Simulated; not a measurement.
# Polymorphs of GeS

Method: DFT r2SCAN, scalar-relativistic, plane waves, PAW. Settings: cutoff 500 eV, Γ-centred meshes no coarser than 0.19 Å⁻¹ for metals and 0.3 Å⁻¹ for insulators (2π included), Gaussian smearing.

Temperature and zero-point effects are left out. Larger cells and other orderings weren't all tried, so the list isn't exhaustive. No dispersion correction is applied, so the spacing between layers, chains or molecules is poorly fixed, and with it the volume and density (GeS Pnma, GeS Cmcm). No run is spin-polarised.

```
#   started from    space group  atoms  V (Å³/atom)  ΔE (meV/atom)  gap on mesh (eV)
1  database cell  Pnma (No. 62)      8         22.1              0              1.36
2  database cell  Cmcm (No. 63)      4         20.8             77              0.73
```

The lowest structure: Space group Pnma (No. 62), orthorhombic, a = 10.832 Å, b = 3.591 Å, c = 4.546 Å. Around Ge lie 3 S at 2.42–2.44 Å; around S lie 3 Ge at 2.42–2.44 Å. Its energy against the elements is -0.257 eV/atom. Energies over the elements count from the lowest elemental structures computed at the same level, with no empirical corrections.

```cif
data_structure
_symmetry_space_group_name_H-M 'Pnma'
_symmetry_Int_Tables_number 62
_cell_length_a 10.8320
_cell_length_b 3.5910
_cell_length_c 4.5464
_cell_angle_alpha 90.000
_cell_angle_beta 90.000
_cell_angle_gamma 90.000
_cell_volume 176.84
loop_
_atom_site_label
_atom_site_type_symbol
_atom_site_symmetry_multiplicity
_atom_site_Wyckoff_symbol
_atom_site_fract_x
_atom_site_fract_y
_atom_site_fract_z
_atom_site_occupancy
Ge1 Ge 4 c 0.87165 0.25000 0.36430 1
S1 S 4 c 0.65531 0.25000 0.51293 1
```

The second: Space group Cmcm (No. 63), orthorhombic, a = 3.872 Å, b = 11.089 Å, c = 3.866 Å. Ge is coordinated by 1 S at 2.35 Å and 4 S at 2.74 Å; around S lie 1 Ge at 2.35 Å and 4 Ge at 2.74 Å.

Run times: 7 of the runs behind this (inputs of 2 to 32 atoms) needed 4.8 s to 7.3 min of wall time each (median 2.2 min), on 1 to 10 threads of various Arm Neoverse and Intel Xeon processors (where recorded). Some hosts were shared with other jobs. The program was a development build.
